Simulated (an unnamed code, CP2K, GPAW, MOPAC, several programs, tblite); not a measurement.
# InF3: cheap methods against density-functional theory, part 2 of 2

InF3 is computed with 9 methods, from the cheapest up to r2SCAN.

Several programs; a static lattice, no spin polarisation.

## (5) PBE/SZV (small basis, CP2K 2026.2)

A small atomic basis brings errors of its own in gap and pressure, and the grid adds noise to the pressure.

Input file run.inp:

```
&GLOBAL
 PROJECT run
 RUN_TYPE ENERGY_FORCE
 PRINT_LEVEL LOW
&END GLOBAL
&FORCE_EVAL
 METHOD QS
 STRESS_TENSOR ANALYTICAL
 &DFT
  BASIS_SET_FILE_NAME BASIS_MOLOPT
  POTENTIAL_FILE_NAME GTH_POTENTIALS
  &QS
   EXTRAPOLATION USE_GUESS
  &END QS
  &MGRID
   CUTOFF 700
   REL_CUTOFF 50
  &END MGRID
  &XC
   &XC_FUNCTIONAL PBE
   &END XC_FUNCTIONAL
  &END XC
  &KPOINTS
   SCHEME MONKHORST-PACK 5 5 5
   SYMMETRY F
   FULL_GRID F
  &END KPOINTS
  &SCF
   ADDED_MOS 14
   EPS_SCF 1e-6
   MAX_SCF 80
   &DIAGONALIZATION
   &END DIAGONALIZATION
   &MIXING
    METHOD BROYDEN_MIXING
    ALPHA 0.3
   &END MIXING
   &SMEAR
    METHOD FERMI_DIRAC
    ELECTRONIC_TEMPERATURE [K] 232
   &END SMEAR
   &PRINT
    &ITERATION_INFO
    &END ITERATION_INFO
   &END PRINT
  &END SCF
  &PRINT
   &BAND_STRUCTURE
    FILE_NAME bands.bs
    ADDED_MOS 6
    &KPOINT_SET
     UNITS B_VECTOR
     SPECIAL_POINT 0.00000000 0.00000000 0.00000000
     NPOINTS 0
    &END KPOINT_SET
    &KPOINT_SET
     UNITS B_VECTOR
     SPECIAL_POINT 0.50000000 0.50000000 0.50000000
     NPOINTS 0
    &END KPOINT_SET
    &KPOINT_SET
     UNITS B_VECTOR
     SPECIAL_POINT 0.76752545 0.23247455 0.50000000
     NPOINTS 0
    &END KPOINT_SET
    &KPOINT_SET
     UNITS B_VECTOR
     SPECIAL_POINT 0.50000000 -0.23247455 0.23247455
     NPOINTS 0
    &END KPOINT_SET
    &KPOINT_SET
     UNITS B_VECTOR
     SPECIAL_POINT 0.50000000 0.00000000 0.00000000
     NPOINTS 0
    &END KPOINT_SET
    &KPOINT_SET
     UNITS B_VECTOR
     SPECIAL_POINT 0.36623728 -0.36623728 0.00000000
     NPOINTS 0
    &END KPOINT_SET
    &KPOINT_SET
     UNITS B_VECTOR
     SPECIAL_POINT 0.63376272 0.00000000 0.36623728
     NPOINTS 0
    &END KPOINT_SET
    &KPOINT_SET
     UNITS B_VECTOR
     SPECIAL_POINT 0.50000000 0.00000000 0.50000000
     NPOINTS 0
    &END KPOINT_SET
    &KPOINT_SET
     UNITS B_VECTOR
     SPECIAL_POINT 0.00000000 0.50000000 0.50000000
     NPOINTS 0
    &END KPOINT_SET
    &KPOINT_SET
     UNITS B_VECTOR
     SPECIAL_POINT 0.25000000 0.00000000 0.00000000
     NPOINTS 0
    &END KPOINT_SET
    &KPOINT_SET
     UNITS B_VECTOR
     SPECIAL_POINT 0.00000000 0.25000000 0.00000000
     NPOINTS 0
    &END KPOINT_SET
    &KPOINT_SET
     UNITS B_VECTOR
     SPECIAL_POINT 0.00000000 0.00000000 0.25000000
     NPOINTS 0
    &END KPOINT_SET
    &KPOINT_SET
     UNITS B_VECTOR
     SPECIAL_POINT 0.25000000 0.25000000 0.00000000
     NPOINTS 0
    &END KPOINT_SET
    &KPOINT_SET
     UNITS B_VECTOR
     SPECIAL_POINT 0.25000000 0.00000000 0.25000000
     NPOINTS 0
    &END KPOINT_SET
    &KPOINT_SET
     UNITS B_VECTOR
     SPECIAL_POINT 0.00000000 0.25000000 0.25000000
     NPOINTS 0
    &END KPOINT_SET
    &KPOINT_SET
     UNITS B_VECTOR
     SPECIAL_POINT 0.25000000 0.25000000 0.25000000
     NPOINTS 0
    &END KPOINT_SET
   &END BAND_STRUCTURE
  &END PRINT
 &END DFT
 &SUBSYS
  &CELL
   A 5.74807033 0.00000000 0.00000000
   B 3.30736213 4.70124114 0.00000000
   C 3.30736213 1.71705846 4.37645730
  &END CELL
  &COORD
   SCALED
   In 0.00000000 -0.00000000 0.00000000
   In 0.50000000 0.50000000 0.50000000
   F 0.88292182 0.61707818 0.25000000
   F 0.25000000 0.88292182 0.61707818
   F 0.61707818 0.25000000 0.88292182
   F 0.11707818 0.38292182 0.75000000
   F 0.75000000 0.11707818 0.38292182
   F 0.38292182 0.75000000 0.11707818
  &END COORD
  &KIND In
   BASIS_SET SZV-MOLOPT-SR-GTH
   POTENTIAL GTH-PBE
  &END KIND
  &KIND F
   BASIS_SET SZV-MOLOPT-SR-GTH
   POTENTIAL GTH-PBE
  &END KIND
 &END SUBSYS
 &PRINT
  &STRESS_TENSOR
  &END STRESS_TENSOR
  &FORCES
  &END FORCES
 &END PRINT
&END FORCE_EVAL
```

On the command line:

```sh
cp2k.psmp -i run.inp
```

The program printed, shortened:

```text
CP2K| version string:                                       CP2K version 2026.2
[...]
                             - Atoms:                                          8
[...]
                             - Spherical basis functions:                     42
[...]
 Number of electrons:                                                         68
[...]
     1 NoMix/Diag. 0.30E+00     1.85542949      -258.1688980774 -2.58E+02
[...]
    10 Broy./Diag. 0.30E+00     0.00000082      -258.1113221142 -6.06E-05
  *** SCF run converged in    10 steps ***
[...]
  Overlap energy of the core charge distribution:               0.00000000187379
  Self energy of the core charge distribution:               -565.77655788053710
  Core Hamiltonian energy:                                    169.34907343120435
  Hartree energy:                                             181.92301405178992
  Exchange-correlation energy:                                -43.60685171851912
  Electronic entropic energy:                                  -0.00000000000000
  Fermi energy:                                                 0.05966106849512
  Total energy:                                              -258.11132211418817
  Total energy (extrapolated to T->0):                       -258.11132211418817
[...]
 ENERGY| Total FORCE_EVAL ( QS ) energy [hartree]           -258.111421419358123
 FORCES| Atomic forces [hartree/bohr]
 FORCES|   Atom     x               y               z               |f|
 FORCES|      1  2.68837242E-07 -3.01222353E-07  2.85418907E-08   4.04750551E-07
 FORCES|      2  2.13948410E-07 -1.58433773E-07 -2.91994523E-07   3.95140461E-07
 FORCES|      3  6.22476713E-03 -1.19900116E-02  2.01403072E-08   1.35095560E-02
 FORCES|      4 -1.42570969E-07  7.61105462E-03 -1.11618704E-02   1.35098298E-02
 FORCES|      5 -6.22475624E-03  4.37803917E-03  1.11615668E-02   1.35090855E-02
 FORCES|      6 -6.22490111E-03  1.19901389E-02  1.88296665E-07   1.35097307E-02
 FORCES|      7 -4.94751633E-08 -7.61088167E-03  1.11619726E-02   1.35098169E-02
 FORCES|      8  6.22459990E-03 -4.37787923E-03 -1.11616137E-02   1.35090004E-02
 FORCES| Sum     4.27523066E-10  4.73146565E-10  2.94900611E-10
 FORCES| Total atomic force                                       7.02573850E-10
[...]
```

Gap 3.30 eV; pressure 13.2 GPa.

Further single points at scaled volumes (the reference cell, shape and fractional coordinates held; logs not shown):

| volume (Å³/atom) | energy (meV/atom, from the lowest) |
| --- | --- |
| 13.01 | 333.6 |
| 13.90 | 168.4 |
| 14.78 | 68.4 |
| 15.67 | 16.9 |
| 16.56 | 0.0 |

The lowest point lies at the end of the range, so no fit is made.

## (6) GLLB-SC (model potential, GPAW 26.7.0)

GLLB-SC adds a derivative discontinuity to the Kohn-Sham gap; it has no energy to relax with.

Input file run.py:

```python
import json
from ase import Atoms
from gpaw import GPAW, PW, FermiDirac

atoms = Atoms(['In', 'In', 'F', 'F', 'F', 'F', 'F', 'F'],
              cell=[[2.64852434, 1.52912624, 4.86697074], [-2.64852434, 1.52912624, 4.86697074], [0.0, -3.05825248, 4.86697074]],
              scaled_positions=[[0.0, 0.0, 0.0], [0.5, 0.5, 0.5], [0.882921822, 0.617078178, 0.25], [0.25, 0.882921822, 0.617078178], [0.617078178, 0.25, 0.882921822], [0.117078178, 0.382921822, 0.75], [0.75, 0.117078178, 0.382921822], [0.382921822, 0.75, 0.117078178]],
              pbc=True)
calc = GPAW(mode=PW(400), xc='GLLBSC', kpts={'size': (4, 4, 4), 'gamma': True},
            occupations=FermiDirac(0.02), maxiter=100, legacy_gpaw=True, txt='gpaw.txt')
atoms.calc = calc
res = {'energy': atoms.get_potential_energy(force_consistent=True)}
res['electrons'] = calc.get_number_of_electrons()
res['k'] = calc.get_ibz_k_points().tolist()
res['levels'] = [calc.get_eigenvalues(kpt=i).tolist() for i in range(len(res['k']))]
points = [[0.0, 0.0, 0.0], [0.5, 0.5, 0.5], [0.767525, 0.232475, 0.5], [0.5, -0.232475, 0.232475], [0.5, 0.0, 0.0], [0.366237, -0.366237, 0.0], [0.633763, 0.0, 0.366237], [0.5, 0.0, 0.5], [0.0, 0.5, 0.5]]
bands = calc.fixed_density(kpts=points, symmetry='off', nbands=round(res['electrons']) // 2 + 6, convergence={'bands': -2}, txt='bands.txt')
res['points'] = [bands.get_eigenvalues(kpt=i).tolist() for i in range(len(points))]
homo, lumo = bands.get_homo_lumo()
potential = calc.hamiltonian.xc.response.calculate_discontinuity_potential(homo, lumo)
res['discontinuity'] = bands.hamiltonian.xc.response.calculate_discontinuity(potential)
json.dump(res, open('results.json', 'w'))
print('free energy (eV):', round(res['energy'], 5))
```

On the command line:

```sh
python run.py
```

The program printed, shortened:

```text
[...]
  mode: {ecut: 400.0,
[...]
    cutoffs:
[...]
  Cutoff energy: 400.000 eV
[...]
  Total Charge: 0.000000
[...]
Number of atoms: 8
[...]
Number of bands in calculation: 42
Number of valence electrons: 68
[...]
iter:   1   -48.834868
[...]
iter:  13   -28.959348c  -7.89c -5.43c
Converged after 13 iterations.
Dipole moment: (-0.000000, -0.000000, -0.000000) |e|*Ang
Energy contributions relative to reference atoms: (reference = -336038.122678)
Kinetic:        +48.584715
Potential:      -31.775964
External:        +0.000000
XC:             -47.519428
Entropy (-ST):   -0.000000
Local:           +1.751328
SIC:             +0.000000
--------------------------
Free energy:    -28.959348
Extrapolated:   -28.959348
GLLBSC response reference energy: -4.78789 eV (from HOMO)
[...]
 Kpt  Band  Eigenvalues  Occupancy
  0    32     -4.79358    2.00000
  0    33     -4.79318    2.00000
  0    34      0.95214    0.00000
  0    35      6.25580    0.00000
  1    32     -5.01551    2.00000
  1    33     -4.97342    2.00000
  1    34      1.70403    0.00000
  1    35      5.23832    0.00000
Fermi level: -3.12485
Gap: 5.740 eV
Transition (v -> c):
  (s=0, k=33, n=33, [0.50, 0.50, 0.00]) -> (s=0, k=0, n=34, [0.00, 0.00, 0.00])
Direct/indirect transitions are different
Direct gap: 5.745 eV
Transition at: (s=0, k=0, n=33, [0.00, 0.00, 0.00])
free energy (eV): -28.95935
```

Kohn-Sham gap 5.74 eV; with the derivative discontinuity of 2.17 eV the gap is 7.91 eV.

## (7) PBE (plane waves, the unnamed code)

Input file input.yaml:

```yaml
crystal:
  lattice:
    - [2.6485243406, 1.529126241, 4.8669707438]
    - [-2.6485243406, 1.529126241, 4.8669707438]
    - [0.0, -3.0582524821, 4.8669707438]
  atoms:
    - { symbol: In, position: [0.0, 0.0, 0.0] }
    - { symbol: In, position: [0.5, 0.5, 0.5] }
    - { symbol: F, position: [0.8829218217, 0.6170781783, 0.25] }
    - { symbol: F, position: [0.25, 0.8829218217, 0.6170781783] }
    - { symbol: F, position: [0.6170781783, 0.25, 0.8829218217] }
    - { symbol: F, position: [0.1170781783, 0.3829218217, 0.75] }
    - { symbol: F, position: [0.75, 0.1170781783, 0.3829218217] }
    - { symbol: F, position: [0.3829218217, 0.75, 0.1170781783] }
kpoints:
  mp_grid: { grid: [6, 6, 6] }
  band_path:
    path:
      - [0.0, 0.0, 0.0]
      - [0.5, 0.5, 0.5]
      - [0.7675254455, 0.2324745545, 0.5]
      - [0.5, -0.2324745545, 0.2324745545]
      - [0.5, 0.0, 0.0]
      - [0.3662372773, -0.3662372773, 0.0]
      - [0.6337627227, 0.0, 0.3662372773]
      - [0.5, 0.0, 0.5]
      - [0.0, 0.5, 0.5]
    npoints: 1
hamiltonian:
  xc: pbe
scf:
  occupations: { method: fixed }
  n_extra_bands: 6
output:
  forces: true
  stress: true
  eigenvalues: true
```

On the command line:

```sh
dft run input.yaml --threads 2 --pin off --max-ram 3686MiB --backend cpu --events-out ev --progress --plain --runs-dir out
```

The program printed, shortened:

```text
Warning: RAYON_NUM_THREADS=2 ignored (pool sized by the plan → 2); use --threads N
scf.n_extra_bands = 6 over 34 filled bands (N_el = 68.0): the run solves 40 bands
[...]
Pseudopotentials: kind: paw
Pseudopotential: In, paw, valence charge 13, recommended cutoff 420 eV (normal), In.paw
Pseudopotential: F, paw, valence charge 7, recommended cutoff 420 eV (normal), F.paw
Functional definition: PBE
[...]
Crystal: 8 atoms, lattice volume = 118.265 Å³
Basis set: ecut = 420 eV, 2297 PW (Γ), exchange–correlation on 80×80×80 points (8 copies of the dense FFT grid, shifted against one another)
Bands: 40, of which v1, the nominal top of the filled ones, is band 34 counted from 1 (33 counted from 0)
Symmetry: 12 space group operations
Space group: R-3c (ITA 167), of the structure as read, at distance tolerance 4.9e-5 Å
k-points: 32 of 216
[...]
NSCF: frozen V_eff on 9 k-points
SCF converged after 6 iterations
Free energy (F): -16049.094927 eV
[...]
E sigma→0 (E₀):  -16049.094927 eV
Fermi energy:    1.320638 eV
[...]
--- Forces (eV/Å), atoms counted from 1 ---
  atom   1  In    -0.00000000     0.00000000     0.00000000
  atom   2  In     0.00000000     0.00000000     0.00000000
  atom   3  F      0.19526808    -0.00000000     0.00000000
  atom   4  F     -0.09763404     0.16910712     0.00000000
  atom   5  F     -0.09763404    -0.16910712    -0.00000000
  atom   6  F     -0.19526808     0.00000000    -0.00000000
  atom   7  F      0.09763404    -0.16910712    -0.00000000
  atom   8  F      0.09763404     0.16910712     0.00000000
[...]
--- Stress (GPa, compression-positive) ---
        4.709215       0.000000      -0.000000
        0.000000       4.709215       0.000000
       -0.000000       0.000000       4.698145
  P = ⅓ Tr σ = 4.7055 GPa (47.055 kbar)
--- Band table (eV; the first three rows and the last of 32) ---
[...]
```

Wall time 10 s (2 threads of Arm Neoverse N1, shared host); peak memory 0.49 GiB.

Gap 4.33 eV; pressure 4.7 GPa.

An earlier relaxation at this level, not shown, gives 16.37 Å³ an atom.

Further single points at scaled volumes (its own cell, shape and fractional coordinates held; logs not shown):

| volume (Å³/atom) | energy (meV/atom, from the lowest) |
| --- | --- |
| 15.39 | 19.2 |
| 15.88 | 4.5 |
| 16.37 | 0.0 |
| 16.87 | 3.9 |
| 17.36 | 15.0 |

A third-order Birch-Murnaghan fit gives V₀ = 16.38 Å³ an atom and B₀ = 92 GPa, with shape and fractional coordinates held.

## (8) r2SCAN (plane waves, the unnamed code)

Edit input.yaml of step 7 so:

```diff
@@ -29,3 +29,3 @@
 hamiltonian:
-  xc: pbe
+  xc: r2scan
 scf:
```

On the command line:

```sh
dft run input.yaml --threads 2 --pin off --max-ram 3686MiB --backend cpu --events-out ev --progress --plain --runs-dir out
```

The program printed, shortened:

```text
Warning: RAYON_NUM_THREADS=2 ignored (pool sized by the plan → 2); use --threads N
scf.n_extra_bands = 6 over 34 filled bands (N_el = 68.0): the run solves 40 bands
[...]
Pseudopotentials: kind: paw
Pseudopotential: In, paw, valence charge 13, recommended cutoff 500 eV (meta_gga), In.paw
Pseudopotential: F, paw, valence charge 7, recommended cutoff 500 eV (meta_gga), F.paw
Functional definition: r2SCAN
[...]
Crystal: 8 atoms, lattice volume = 118.265 Å³
Basis set: ecut = 500 eV, 2993 PW (Γ), exchange–correlation on 180×180×180 points (64 copies of the dense FFT grid, shifted against one another)
Bands: 40, of which v1, the nominal top of the filled ones, is band 34 counted from 1 (33 counted from 0)
Symmetry: 12 space group operations
Space group: R-3c (ITA 167), of the structure as read, at distance tolerance 4.9e-5 Å
k-points: 32 of 216
[...]
NSCF: frozen V_eff on 9 k-points
SCF converged after 7 iterations
Free energy (F): -16087.207333 eV
[...]
E sigma→0 (E₀):  -16087.207333 eV
Fermi energy:    0.712334 eV
[...]
--- Forces (eV/Å), atoms counted from 1 ---
  atom   1  In    -0.00000000    -0.00000000    -0.00000000
  atom   2  In     0.00000000     0.00000000     0.00000000
  atom   3  F      0.00013753    -0.00000000     0.00000000
  atom   4  F     -0.00006877     0.00011911     0.00000000
  atom   5  F     -0.00006877    -0.00011911    -0.00000000
  atom   6  F     -0.00013753     0.00000000     0.00000000
  atom   7  F      0.00006877    -0.00011911    -0.00000000
  atom   8  F      0.00006877     0.00011911     0.00000000
[...]
--- Stress (GPa, compression-positive) ---
        0.004052       0.000000      -0.000000
        0.000000       0.004052       0.000000
       -0.000000       0.000000       0.003811
  P = ⅓ Tr σ = 0.0040 GPa (0.040 kbar)
--- Band table (eV; the first three rows and the last of 32) ---
[...]
```

Wall time 22 s (2 threads of Arm Neoverse N1, shared host); peak memory 0.91 GiB.

Gap 5.13 eV; pressure 0.0 GPa.

An earlier relaxation at this level, not shown, gives 14.78 Å³ an atom.

Further single points at scaled volumes (its own cell, shape and fractional coordinates held; logs not shown):

| volume (Å³/atom) | energy (meV/atom, from the lowest) |
| --- | --- |
| 13.90 | 21.4 |
| 14.34 | 5.0 |
| 14.78 | 0.0 |
| 15.23 | 4.5 |
| 15.67 | 17.0 |

A third-order Birch-Murnaghan fit gives V₀ = 14.78 Å³ an atom and B₀ = 115 GPa, with shape and fractional coordinates held.

## (9) GFN1-xTB (tblite): no result

Input file run.py:

```python
import json
from ase import Atoms
from ase.build import make_supercell
from ase.units import Bohr, GPa, Hartree
from tblite.interface import Calculator

atoms = Atoms(['In', 'In', 'F', 'F', 'F', 'F', 'F', 'F'],
              cell=[[2.64852434, 1.52912624, 4.86697074], [-2.64852434, 1.52912624, 4.86697074], [0.0, -3.05825248, 4.86697074]],
              scaled_positions=[[0.0, 0.0, 0.0], [0.5, 0.5, 0.5], [0.882921822, 0.617078178, 0.25], [0.25, 0.882921822, 0.617078178], [0.617078178, 0.25, 0.882921822], [0.117078178, 0.382921822, 0.75], [0.75, 0.117078178, 0.382921822], [0.382921822, 0.75, 0.117078178]],
              pbc=True)
cluster = make_supercell(atoms, [[2, -2, 0], [0, 2, -2], [1, 1, 1]])
calc = Calculator('GFN1-xTB', cluster.numbers, cluster.positions / Bohr, lattice=cluster.cell[:] / Bohr, periodic=cluster.pbc)
calc.set('temperature', 0.02 / Hartree)
calc.set('max-iter', 150)
res = calc.singlepoint()
levels = res.get('orbital-energies') * Hartree
nv = round(res.get('orbital-occupations').sum() / 2)
cells = len(cluster) // len(atoms)
out = {'energy_per_cell': res.get('energy') * Hartree / cells, 'homo': levels[nv - 1], 'lumo': levels[nv],
       'stress': (-res.get('virial') * Hartree / cluster.get_volume() / GPa).tolist(), 'charges': res.get('charges')[:len(atoms)].tolist(), 'electrons': 2 * nv / cells}
json.dump(out, open('results.json', 'w'))
for key, value in out.items():
    print(key, value)
```

On the command line:

```sh
python run.py
```

The program printed:

```text
[... start of the log left out ...]
------------------------------------------------------------
  cycle        total energy    energy error   density error
------------------------------------------------------------
      1    -0.1340898560321   0.0000000E+00             NaN
------------------------------------------------------------

tblite.exceptions.TBLiteRuntimeError: (sygvd) failed to solve eigenvalue problem. info=102
```

The program failed.

## (10) The ladder

Run the same way but not shown above: PBE/DZVP, coarse PBE.

Gap and time are those of the single point on the reference cell; the volume comes from each method's relaxation, or else from its energy curve; the modulus is at fixed shape. Times are rough (shared host). GLLB-SC's gap includes its derivative discontinuity.

| method | kind | gap (eV) | volume (Å³/atom) | B₀ (GPa) | atoms computed | CPU time |
| --- | --- | --- | --- | --- | --- | --- |
| PM6 | semi-empirical | 9.34 | – | – | 96 | – |
| PM7 | semi-empirical | 9.96 | – | – | 96 | – |
| GFN2-xTB (tblite) | tight binding | 4.15 | 14.61 | 44 | 96 | – |
| PBE/DZVP | small basis | 4.20 | 15.71 | 96 | 8 | – |
| PBE/SZV | small basis | 3.30 | – | – | 8 | – |
| coarse PBE | low cutoff and mesh | 4.30 | – | – | 8 | 2.6 s |
| GLLB-SC | model potential | 7.91 | – | – | 8 | – |
| PBE | plane waves | 4.33 | 16.37 | 92 | 8 | 20 s |
| r2SCAN | plane waves | 5.13 | 14.78 | 115 | 8 | 44 s |

## (11) Results

The summary covers parts 1 to 2.

```
                                               quantity                                          value
                                                 r2SCAN         gap 5.13 eV, 14.78 Å³/atom, B₀ 115 GPa
         gap: nearest and farthest of the other methods          coarse PBE (-0.83 eV), PM7 (+4.83 eV)
      volume: nearest and farthest of the other methods  GFN2-xTB (tblite) (-1.1 %), PBE/DZVP (+6.2 %)
bulk modulus: nearest and farthest of the other methods    PBE/DZVP (-16 %), GFN2-xTB (tblite) (-62 %)
```

For the gap, of the 7 methods compared (full PBE left aside), coarse PBE comes nearest to r2SCAN and PM7 is farthest. Among the 2 methods compared for the volume (full PBE left aside), GFN2-xTB (tblite) is nearest to r2SCAN and PBE/DZVP farthest. Among the 2 methods compared for the bulk modulus (full PBE left aside), PBE/DZVP is nearest to r2SCAN and GFN2-xTB (tblite) farthest. A minimal basis or a coarse cutoff and mesh shifts results by its own error, so closeness to r2SCAN can be chance. Cluster runs see only the k-points that fold onto the zone centre, so their gaps can miss the band edges. GLLB-SC is compared with its derivative discontinuity added. No volume is given for PM6, PM7, PBE/SZV, coarse PBE, which can hide a larger miss. r2SCAN is a yardstick, not the truth: it usually gives gaps below the measured ones. Spin-orbit coupling is left out throughout.
